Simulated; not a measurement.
## ScPt: strain energy, fitted

ScPt, Pm-3m, a = 3.284 Å. The structure is a COD entry; whether it is the stable form wasn't checked. The program: r2SCAN, PAW, 500 eV, Γ-centred 12×12×12 mesh on 2 atoms, Gaussian smearing 0.10 eV; no spin polarisation. Series: biaxial strain in the a-b plane, c and atoms relaxed; x is the strain in per cent. y is the free energy over the unstrained cell, V0 = 17.715 Å³/atom.

| x (%) | y (meV/atom) |
| --- | --- |
| -3.0 | ? |
| -2.0 | 5.35 |
| -1.0 | 1.10 |
| 0.0 | 0.00 |
| 1.0 | 0.69 |
| 2.0 | 2.00 |
| 3.0 | 6.76 |

**Question.** Fit y = c2 x² + c3 x³ to the other rows, turn c2 into a modulus, and predict the missing energy.

**Answer.** Least squares on the rows shown. y = 1.040 x² − 0.1133 x³. In eV per unit strain² c2 is 10.40; M is the biaxial modulus (E = M V0 ε²): 10.40 × 160.2 / (17.715) = 94 GPa. The unstrained cell keeps some stress along the strain, worth a slope of -0.36 meV/atom per %, which the form leaves out. With a term in x⁴ added, the coefficient of x² becomes 0.6040, 42 % less, which shows how far this figure hangs on the form. At x = -3.0 the fit asked for gives 12.42 meV/atom. The run gave 14.07 meV/atom, so the fit is 1.65 meV/atom too low, 12 % of the span of the series, against an rms of 0.62 meV/atom on the fitted rows. The row lies outside the fitted range. With a term in x⁴ added, a fit to the same known rows predicts 17.73 meV/atom, which misses by about as much or more on the other side: the known rows don't fix the higher terms.

Spin–orbit coupling is left out, which can shift energies with elements as heavy as these.

Wall-clock times with 2 atoms in the input, where recorded: r2SCAN single point, 4.1 s; r2SCAN cell relaxation (6 runs), 27 to 40 s each. They ran on one thread (processor not recorded). The times give a sense of scale, and aren't a controlled comparison. The program was a development build.
